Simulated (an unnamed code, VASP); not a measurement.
Given: the input of a run of VASP 6.6.1 on TaS2.

Contents of INCAR:

```
SYSTEM = TaS2
ALGO = Normal
EDIFF = 1E-6
ENCUT = 520
GGA = PE
ISIF = 2
ISMEAR = 0
LASPH = .TRUE.
LCHARG = .TRUE.
LELF = .TRUE.
LREAL = .FALSE.
LVHAR = .TRUE.
LWAVE = .FALSE.
NELM = 80
PREC = Accurate
SIGMA = 0.028000000000000004
```

Contents of KPOINTS:

```
k-points
0
G
  9 9 5
  0 0 0
```

POSCAR

```
TaS2
1.0
    3.3500000000      0.0000000000      0.0000000000
   -1.6750000000      2.9011851027      0.0000000000
    0.0000000000      0.0000000000      5.8600000000
Ta S
1 2
Direct
    0.0000000000      0.0000000000      0.0000000000
    0.6666666667      0.3333333333      0.7500000000
    0.3333333333      0.6666666667      0.2500000000
```

Potentials or basis: VASP PAW PBE potentials, release 64 (Ta_pv, S).

Command:

```bash
$ cat potpaw_PBE.64/Ta_pv/POTCAR potpaw_PBE.64/S/POTCAR > POTCAR
$ mpirun -np 1 vasp_std > vasp.out
```

Translate it to the unnamed code. Potentials there: unnamed-code PAW.

As run (the cutoff follows the program's own potentials):

Contents of input.yaml:

```yaml
crystal:
  lattice:
    - [3.35, 0.0, 0.0]
    - [-1.675, 2.9011851027, 0.0]
    - [0.0, 0.0, 5.86]
  atoms:
    - { symbol: Ta, position: [0.0, 0.0, 0.0] }
    - { symbol: S, position: [0.6666666667, 0.3333333333, 0.75] }
    - { symbol: S, position: [0.3333333333, 0.6666666667, 0.25] }
hamiltonian:
  xc: pbe
  pseudopotentials: { kind: paw }
kpoints:
  mp_grid: { grid: [9, 9, 5] }
scf:
  occupations: { method: gaussian, width: 0.028 }
output:
  forces: true
  stress: true
  eigenvalues: true
```

Potentials or basis: unnamed-code PAW.

Command:

```console
$ dft run input.yaml --threads 2 --pin off --max-ram 5632MiB --backend cpu --events-out ev --progress --plain --runs-dir out
```

Both were run:

|  | VASP | unnamed code | unnamed code less VASP |
| --- | --- | --- | --- |
| gap on the k mesh at the Fermi level (eV) | none | none | - |
| pressure (GPa) | 9.1 | 9.1 | 0.00 |
| largest component of the traceless stress (GPa) | 3.40 | 3.34 | -0.069 |
| rms of the force components (eV/Å) | 0.594 | 0.588 | -0.0058 |

Atom by atom the forces differ by 0.006 eV/Å (rms over components). A gap of «none» marks a metal or a gap that the smearing closes. The two sets of potentials don't hold the same shells in valence.

Caveats: this functional lacks dispersion, which binds the layers, so the pressure and a relaxed spacing across them are unreliable; forces of over 1 eV/Å show positions far from the minimum, so gaps and moduli don't describe the material at rest. Spin-orbit coupling is left out, which matters for the levels of Ta.

How long it took:

|  | VASP | unnamed code |
| --- | --- | --- |
| wall time | not given | 2.9 s |
| run on | 1 core | 2 threads |
| processor | Intel Xeon 6975P-C (Granite Rapids) | Intel Xeon at 2.5 GHz (Skylake/Cascade Lake) |
| launch command | `mpirun -np 1 vasp_std > vasp.out` | `dft run input.yaml --threads 2 --pin off --max-ram 5632MiB --backend cpu --events-out ev --progress --plain --runs-dir out` |

Each run was timed once on a host shared with other jobs, which can slow it. A run may also have computed things that aren't shown. The unnamed code was a development build.
